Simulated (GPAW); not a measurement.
TiB2: relaxation of cell and atoms with PBEsol

The system is TiB2.

```
Ti B
1.0
     3.02920    0.00000    0.00000
    -1.51460    2.62336    0.00000
     0.00000    0.00000    3.22840
Ti B
1 2
Direct
  0.00000 0.00000 0.00000
  0.66667 0.33333 0.50000
  0.33333 0.66667 0.50000
```

| Quantity | Value |
| --- | --- |
| Program | GPAW 26.7.0 |
| Task | relaxation of cell and atoms |
| Functional | PBEsol |
| Potentials or basis | PAW data sets generated in the run's folder for this functional |
| Cutoff | 800 eV |
| Basis | pw |
| k mesh | 7 × 7 × 6 |
| Occupations | fermi-dirac, width 0.05 eV |
| Spin | no spin polarisation |
| Target pressure | 5 GPa |
| Maxiter | 150 |
| Optimizer | BFGS |
| Fmax | 0.02 eV/Å |
| Max steps | 60 |
| Target pressure | 5 GPa |
| Convergence | density=1e-05 forces=0.0001 |

* Relaxed volume: 8.24 Å³/atom
* Relaxed cell: a = 3.004 Å, b = 3.004 Å, c = 3.162 Å, α = 90.00°, β = 90.00°, γ = 120.00°
* Space group after relaxing (to 0.05 Å): P6/mmm (No. 191)
* Energy change on relaxing (the enthalpy is what falls): +0.1 meV/atom
* Ionic steps: 6
* Pressure after relaxing: 4.9 GPa
* Band gap on the k mesh: none (metal or under the smearing width)

The path:
```
step  energy change (eV)  largest force (eV/Å)  pressure (GPa)  volume (Å³)
   1              0.0000                0.0000           -4.65        25.66
   2             -0.0041                0.0000           -2.81        25.47
   3              0.0029                0.0000            5.56        24.68
   4              0.0019                0.0000            5.28        24.71
   5             -0.0004                0.0000            4.65        24.74
   6              0.0003                0.0000            4.85        24.72
```

Final structure:
```
CELL_PARAMETERS angstrom
3.00445 0.00000 0.00000
-1.50223 2.60193 0.00000
0.00000 0.00000 3.16237
ATOMIC_POSITIONS crystal
Ti 0.00000 0.00000 0.00000
B 0.66667 0.33333 0.50000
B 0.33333 0.66667 0.50000
```

Levels at points of the mesh, in eV from the Fermi level:
```tsv
k point	band 7	band 8	band 9	band 10	band 11	band 12
(0.00, 0.00, 0.00)	-2.66	-2.10	-2.08	2.13	2.13	4.05
(0.00, 0.00, 0.50)	-0.47	-0.47	-0.16	-0.16	0.56	0.56
```

It took 78 s on 1 thread of Arm Neoverse V1, on a shared host, peak memory 0.23 GiB.

Caveat: the real-space grid changes only in steps as the cell moves.
